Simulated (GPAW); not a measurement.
# TePtSe (P3m1) in GPAW: notebook

Runs on TePtSe. Level: LDA+U. Tasks: single point.

All numbers are computed with GPAW 26.7.0; they aren't measurements. Logs are shortened: lines on timing, memory, paths and dates and some standing lists are left out, and cuts for length are marked. The log counts tension as positive stress, the text compression.

## (1) Starting point

It takes space group P3m1 (No. 156, trigonal). The conventional cell has a = 3.908 Å, b = 3.908 Å, c = 5.342 Å, α = 90.00°, β = 90.00°, γ = 120.00°. Pt (site symmetry 3m) has 3 Se at 2.59 Å and 3 Te at 2.65 Å as nearest neighbours. Se (site symmetry 3m) is surrounded by 3 Pt at 2.59 Å. Te (site symmetry 3m) has 3 Pt at 2.65 Å as nearest neighbours.

The cell comes from a database or a generator and needn't be the stable form of this composition.

## (2) Single point, LDA+U, collinear spin, ferromagnetic start

Contents of run.py:

```python
from ase.dft.bandgap import bandgap
from ase.io import read, write
from ase.units import GPa
from gpaw import GPAW, PW

atoms = read('TePtSe.xyz')
atoms.set_initial_magnetic_moments([0.5, 0.0, 0.0])

calc = GPAW(mode=PW(600),
            xc='LDA',
            kpts={'size': (6, 6, 4), 'gamma': True},
            occupations={'name': 'methfessel-paxton', 'order': 0, 'width': 0.05},
            setups={'Pt': ':d,5.0'},
            nbands=26,
            convergence={'density': 1e-05, 'energy': 1e-05},
            maxiter=150,
            txt='gpaw.txt')
atoms.calc = calc
energy = atoms.get_potential_energy()
forces = atoms.get_forces()
stress = atoms.get_stress()
calc.write('gs.gpw')
write('result.traj', atoms)
print(f'Energy: {energy:.6f} eV')
print('Forces (eV/A):')
print(forces.round(4))
print('Stress (GPa):', (stress / GPa).round(3))
print('Moments:', calc.get_magnetic_moments().round(3))
print('Fermi level:', round(calc.get_fermi_level(), 4), 'eV')
print(f'Gap: {bandgap(calc)[0]:.4f} eV, direct: {bandgap(calc, direct=True)[0]:.4f} eV')
```

Contents of TePtSe.xyz:

```xyz
3
Lattice="3.9076678996 0.0000000000 0.0000000000 -1.9538339498 3.3841396706 0.0000000000 0.0000000000 0.0000000000 5.3424151500" Properties=species:S:1:pos:R:3 pbc="T T T"
Pt    -0.0000000002      2.2560931138      5.3022704261
Se     1.9538339500      1.1280465568      4.0329820913
Te     0.0000000000      0.0000000000      1.3495724401
```

Potentials or basis: the program's PAW data sets (release 1.2.1) made for this functional, pw.

Command:

```console
$ OMP_NUM_THREADS=1 python run.py
```

gpaw.txt:

```text
__  _  _
 | _ |_)|_||  |
 |__||  | ||/\| - 26.7.0

Input parameters:
  mode=PW(ecut=600.0),
  convergence={'density': 1e-05, 'energy': 1e-05},
  kpts=MonkhorstPack(size=(6, 6, 4), gamma=True),
  maxiter=150,
  nbands=26,
  occupations=Occupations(name='methfessel-paxton', order=0, width=0.05),
  setups={'Pt': ':d,5.0'},
  xc=XC(name='LDA')

Diagonalizing LCAO Hamiltonian
Converting LCAO to pw mode

         Pt

             Se

       Te

Atoms  # Å, Bohr magnetons
|   | symbol |         x |        y |        z |    initial magnetic moments |
|---|--------|-----------|----------|----------|-----------------------------|
| 0 |     Pt | -0.000000 | 2.256093 | 5.302270 | ( 0.0000,  0.0000,  0.5000) |
| 1 |     Se |  1.953834 | 1.128047 | 4.032982 | ( 0.0000,  0.0000,  0.0000) |
| 2 |     Te |  0.000000 | 0.000000 | 1.349572 | ( 0.0000,  0.0000,  0.0000) |

Unit cell  # Å
| periodic |         x |        y |        z |  lengths |     angles |
|----------|-----------|----------|----------|----------|------------|
|      yes |  3.907668 | 0.000000 | 0.000000 | 3.907668 |  90.000000 |
|      yes | -1.953834 | 3.384140 | 0.000000 | 3.907668 |  90.000000 |
|      yes |  0.000000 | 0.000000 | 5.342415 | 5.342415 | 120.000000 |

Number of symmetries: 6
Symmetry operations  # r_c * U_cc + t_c -> r_c
|   | kind |            matrix            |
|---|------|------------------------------|
| 0 |  σ   |  1, 1, 0,  0,-1, 0,  0, 0, 1 |
| 1 |  E   |  1, 0, 0,  0, 1, 0,  0, 0, 1 |
| 2 |  C3  |  0, 1, 0, -1,-1, 0,  0, 0, 1 |
| 3 |  σ   |  0,-1, 0, -1, 0, 0,  0, 0, 1 |
| 4 |  σ   | -1, 0, 0,  1, 1, 0,  0, 0, 1 |
| 5 |  C3  | -1,-1, 0,  1, 0, 0,  0, 0, 1 |

BZ-sampling:
  Number of BZ points: 144
  Number of IBZ points: 24

  Monkhorst-Pack size: [6, 6, 4]
  Monkhorst-Pack shift: [0.08333333333333333, 0.08333333333333333, 0.125]

K-points  # in reciprocal-cell coordinates
|     |                                coordinates |     weight |
|-----|--------------------------------------------|------------|
|   0 | (  0.00000000,   0.00000000,   0.00000000) | 0.00694444 |
|   1 | (  0.00000000,   0.00000000,   0.25000000) | 0.01388889 |
|   2 | (  0.00000000,   0.00000000,   0.50000000) | 0.00694444 |
|   3 | (  0.16666667,   0.00000000,  -0.25000000) | 0.04166667 |
|   4 | (  0.16666667,   0.00000000,   0.00000000) | 0.04166667 |
|   5 | (  0.16666667,   0.00000000,   0.25000000) | 0.04166667 |
|   6 | (  0.16666667,   0.00000000,   0.50000000) | 0.04166667 |
|   7 | (  0.33333333,  -0.16666667,   0.00000000) | 0.04166667 |
|   8 | (  0.33333333,  -0.16666667,   0.25000000) | 0.08333333 |
|   9 | (  0.33333333,  -0.16666667,   0.50000000) | 0.04166667 |
| ... |                                            |            |
|  23 | (  0.50000000,   0.50000000,   0.50000000) | 0.02083333 |

Plane wave coefficients: 2398
Cutoff: 600.0 eV

Spin-components: 2 (collinear spins)
Bands:           26
Projectors:      16
Spin-degeneracy: 1
Datatype:        complex128

Parallelization:
  kpt:    1
  domain: 1
  band:   1

Density:
  Valence electrons: 28.0
  Components: 2
  Grid points: [24 24 32]
  Charge: 0.0  # |e|

Potential:
  Grid points: [24 24 32]

species:
  Pt:
    name:    Platinum
    Z:       78.0
    valence: 16
    core:    62
    charge:  0.0  # [|e|]
    Hubbard: {U: 5.0,  # eV
              l: 2,
              scale: True}
    compensation charges:
      type: gauss
      rc: 0.41  # [Å]
      lmax: 2
    cutoffs:
      filter: 2.26  # [Å]
      core: 2.26  # [Å]
    projectors
    | kind |    occ | energy [eV] | rcut [Å] |
    |------|--------|-------------|----------|
    |   6s |  1.000 |      -5.930 |    1.307 |
    |   5p |  6.000 |     -56.318 |    1.371 |
    |   6p |  0.000 |      -0.962 |    1.371 |
    |   5d |  9.000 |      -6.387 |    1.307 |
    |    s |        |      21.281 |    1.307 |
    |    d |        |      20.825 |    1.307 |

    Using partial waves for Pt as LCAO basis

  Se:
    name:    Selenium
    Z:       34.0
    valence: 6
    core:    28
    charge:  0.0  # [|e|]
    compensation charges:
      type: gauss
      rc: 0.27  # [Å]
      lmax: 2
    cutoffs:
      filter: 1.77  # [Å]
      core: 2.67  # [Å]
    projectors
    | kind |    occ | energy [eV] | rcut [Å] |
    |------|--------|-------------|----------|
    |   4s |  2.000 |     -17.472 |    0.847 |
    |   4p |  4.000 |      -6.656 |    1.005 |
    |    s |        |       9.739 |    0.847 |
    |    p |        |      20.555 |    1.005 |
    |    d |        |       0.000 |    0.847 |

    Using partial waves for Se as LCAO basis

  Te:
    name:    Tellurium
    Z:       52.0
    valence: 6
    core:    46
    charge:  0.0  # [|e|]
    compensation charges:
      type: gauss
      rc: 0.36  # [Å]
      lmax: 2
    cutoffs:
      filter: 2.09  # [Å]
      core: 3.17  # [Å]
    projectors
    | kind |    occ | energy [eV] | rcut [Å] |
    |------|--------|-------------|----------|
    |   5s |  2.000 |     -15.337 |    1.180 |
    |   5p |  4.000 |      -6.113 |    1.196 |
    |    s |        |      11.875 |    1.180 |
    |    p |        |      21.098 |    1.196 |
    |    d |        |       0.000 |    1.238 |

    Using partial waves for Te as LCAO basis

Reference energy: -750751.418653  # eV

eigensolver:
  PPCG
  Converge bands: occupied
  niter=2

density mixing:
  MSR1-Mixer
  Pratt-step length: 0.05
  Maximum mixing coefficient: 0.75
  Old densities: 10
  SVD Regularization: 0.005
  Good broyden scale: 1.0
  Trust region scale: 1.0
  Backstep threshold: 4.0
  History deletion threshold: 6.0
  Fourier metric: weight=20.0, sigma=0.015

occupation numbers:
  Methfessel-Paxton:
    width: 0.0500  # eV
    order: 0

poisson solver:
  ecut: 4800.0  # eV

xc functional:
  name: None

convergence criteria:
- Maximum integral of absolute [dens]ity change: 1e-05 electrons / valence electron
- Maximum [total energy] change in last 3 cyles: 1e-05 eV / valence electron
- Maximum integral of absolute [eigenst]ate change: 4e-08 eV^2 / valence electron
maximum number of iterations: 150

SCF iterations
|iter     | |      energy | eigst |  dens |  magmom |
|---------|-|-------------|-------|-------|---------|
|iter:   1| |  -15.494157 | +0.23 |       |  +0.4991|
|iter:   2| |  -15.384894 | -1.93 | -1.09 |  +0.4776|
|iter:   3| |  -15.144105 | -2.06 | -1.13 |  +0.2663|
|iter:   4| |  -15.170687 | -2.73 | -1.55 |  +0.1311|
|iter:   5| |  -15.179582 | -3.74 | -1.97 |  +0.0850|
|iter:   6| |  -15.184228 | -3.88 | -2.22 |  +0.0465|
|iter:   7| |  -15.185688 | -4.96 | -2.65 |  +0.0280|
|iter:   8| |  -15.186014 | -5.12 | -2.89 |  +0.0173|
|iter:   9| |  -15.186191 | -5.74 | -3.22 |  +0.0074|
|iter:  10| |  -15.186273c| -6.12 | -3.44 |  +0.0018|
|iter:  11| |  -15.186279c| -7.13 | -3.91 |  +0.0002|
|iter:  12| |  -15.186279c| -8.01c| -4.37 |  -0.0000|
|iter:  13| |  -15.186280c| -8.25c| -5.00 |  -0.0000|
|iter:  14| |  -15.186280c| -9.12c| -5.46c|  -0.0000|

Converged in 14 steps
Energy contributions relative to reference atoms: (reference = -750751.418653)

Energy contributions:
  Kinetic:          19.871000
  Coulomb:         -18.977371
  Zero:             -0.898706
  External:          0.000000
  Xc:              -15.180498
  Entropy:          -0.001409
  Spinorbit:         0.000000
  ----------------------------
  Free energy:     -15.186984
  Extrapolated:    -15.186280

dipole moment: (-8.386380, -14.517659, 16.899067)  # |e|*Ang

Total magnetic moment: (0.000000, 0.000000, -0.000004)

Local magnetic moments
|        x |        y |         z |
|----------|----------|-----------|
| 0.000000 | 0.000000 |  0.000000 |  # Pt   0
| 0.000000 | 0.000000 | -0.000000 |  # Se   1
| 0.000000 | 0.000000 | -0.000003 |  # Te   2

Fermi level: 7.275
Eigenvalues  # (at kpt = [0.000, 0.000, 0.000])
| band index |      eig [eV] | occ [0-1] |      eig [eV] | occ [0-1] |
|------------|---------------|-----------|---------------|-----------|
|          0 |       -44.673 |     1.000 |       -44.673 |     1.000 |
|        ... |               |           |               |           |
|          5 |         0.312 |     1.000 |         0.312 |     1.000 |
|          6 |         1.100 |     1.000 |         1.100 |     1.000 |
|          7 |         1.100 |     1.000 |         1.100 |     1.000 |
|          8 |         2.403 |     1.000 |         2.403 |     1.000 |
|          9 |         2.404 |     1.000 |         2.404 |     1.000 |
|         10 |         3.883 |     1.000 |         3.883 |     1.000 |
|         11 |         6.673 |     1.000 |         6.673 |     1.000 |
|         12 |         6.673 |     1.000 |         6.673 |     1.000 |
|         13 |         8.052 |     0.000 |         8.052 |     0.000 |
|         14 |         8.617 |     0.000 |         8.617 |     0.000 |
|         15 |         8.617 |     0.000 |         8.617 |     0.000 |
|         16 |        10.484 |     0.000 |        10.484 |     0.000 |
|         17 |        11.737 |     0.000 |        11.737 |     0.000 |
|         18 |        14.147 |     0.000 |        14.147 |     0.000 |
|         19 |        14.147 |     0.000 |        14.147 |     0.000 |
|         20 |        17.145 |     0.000 |        17.145 |     0.000 |
|        ... |               |           |               |           |
|         25 |        18.897 |     0.000 |        18.897 |     0.000 |

No gap
No difference between direct/indirect transitions

Forces  # eV/Ang
|       x |        y |        z |
|---------|----------|----------|
| 0.00000 |  0.00000 |  0.04925 |  # Pt   0
| 0.00000 |  0.00000 |  0.19581 |  # Se   1
| 0.00000 | -0.00000 | -0.24503 |  # Te   2

Stress tensor  # eV/Ang^3
|         x |         y |         z |
|-----------|-----------|-----------|
|  0.038072 | -0.000000 | -0.000000 |
| -0.000000 |  0.038072 |  0.000000 |
| -0.000000 |  0.000000 |  0.037215 |

# Writing to gs.gpw (mode='')
```

Wall time 78 s (1 thread of Arm Neoverse V1, shared host); peak memory 0.23 GiB.

What came out:

```yaml
Free_energy: -15.1870 eV
Pressure: -6.1 GPa
Largest_force: 0.245 eV/Å
Band_gap_on_the_k_mesh: none (metal or under the smearing width)
Net_moment: 0.00 μB per cell
```

Forces on the atoms (eV/Å):
```
Pt   0.000  0.000  0.049
Se   0.000  0.000  0.196
Te   0.000  0.000 -0.245
```

Levels at points of the mesh, in eV from the Fermi level:
Spin up:
```tsv
k point	band 12	band 13	band 14	band 15	band 16	band 17
(0.00, 0.00, 0.00)	-0.60	-0.60	0.78	1.34	1.34	3.21
(0.00, 0.00, 0.50)	-1.82	-1.03	-1.03	2.12	2.12	4.65
(0.50, 0.50, 0.00)	-3.35	-3.11	-3.01	0.33	2.16	4.05
(0.50, 0.50, 0.50)	-3.87	-2.32	-1.00	0.78	1.24	4.06
```
Spin down:
```csv
k point,band 12,band 13,band 14,band 15,band 16,band 17
"(0.00, 0.00, 0.00)",-0.60,-0.60,0.78,1.34,1.34,3.21
"(0.00, 0.00, 0.50)",-1.82,-1.03,-1.03,2.12,2.12,4.65
"(0.50, 0.50, 0.00)",-3.35,-3.11,-3.01,0.33,2.16,4.05
"(0.50, 0.50, 0.50)",-3.87,-2.32,-1.00,0.78,1.24,4.06
```

The run has no spin-orbit coupling, so splittings on Pt, Te are missing. The state reached can hang on the start; a lower one may exist.

## (3) Single point, LDA+U, collinear spin, zero start

Changes to run.py since step 2:

```diff
@@ -6,3 +6,3 @@
 atoms = read('TePtSe.xyz')
-atoms.set_initial_magnetic_moments([0.5, 0.0, 0.0])
+atoms.set_initial_magnetic_moments([0.0, 0.0, 0.0])
 
@@ -12,3 +12,4 @@
             occupations={'name': 'methfessel-paxton', 'order': 0, 'width': 0.05},
-            setups={'Pt': ':d,5.0'},
+            setups={'Pt': ':d,8.0'},
+            spinpol=True,
             nbands=26,
```

TePtSe.xyz is that of step 2.

Potentials or basis: the program's PAW data sets (release 1.2.1) made for this functional, pw.

Command:

```console
$ OMP_NUM_THREADS=1 python run.py
```

Run time: 70 s. Hardware: 1 thread of Arm Neoverse V1, shared host; peak memory 0.23 GiB.

It converged, with:

```
Free energy            : -14.3947 eV
Pressure               : -6.7 GPa
Largest force          : 0.280 eV/Å
Band gap on the k mesh : none (metal or under the smearing width)
Net moment             : 0.00 μB per cell
```

Forces in eV/Å, atoms in the order of the input:
```
Pt   0.000  0.000  0.085
Se   0.000  0.000  0.194
Te   0.000  0.000 -0.280
```

Stress tensor (GPa, compression positive):
```
-6.75  0.00  0.00
 0.00 -6.75  0.00
 0.00  0.00 -6.51
```

Levels at points of the mesh, in eV from the Fermi level:
Spin up:
```tsv
k point	band 10	band 11	band 12	band 13	band 14	band 15	band 16	band 17	band 18	band 19
(0.00, 0.00, 0.00)	-5.46	-3.78	-0.49	-0.49	0.85	1.31	1.31	3.38	4.62	7.08
(0.00, 0.00, 0.50)	-5.48	-2.56	-1.86	-0.92	-0.92	2.09	2.09	4.85	6.02	6.60
(0.50, 0.50, 0.00)	-5.08	-3.60	-3.36	-3.13	-2.87	0.29	2.14	4.11	5.83	6.30
(0.50, 0.50, 0.50)	-5.14	-4.75	-4.18	-2.17	-0.89	0.75	1.22	4.24	4.68	6.85
```
Spin down:
```tsv
k point	band 10	band 11	band 12	band 13	band 14	band 15	band 16	band 17	band 18	band 19
(0.00, 0.00, 0.00)	-5.46	-3.78	-0.49	-0.49	0.85	1.31	1.31	3.38	4.62	7.08
(0.00, 0.00, 0.50)	-5.48	-2.56	-1.86	-0.92	-0.92	2.09	2.09	4.85	6.02	6.60
(0.50, 0.50, 0.00)	-5.08	-3.60	-3.36	-3.13	-2.87	0.29	2.14	4.11	5.83	6.30
(0.50, 0.50, 0.50)	-5.14	-4.75	-4.18	-2.17	-0.89	0.75	1.22	4.24	4.68	6.85
```

The run has no spin-orbit coupling, so splittings on Pt, Te are missing.
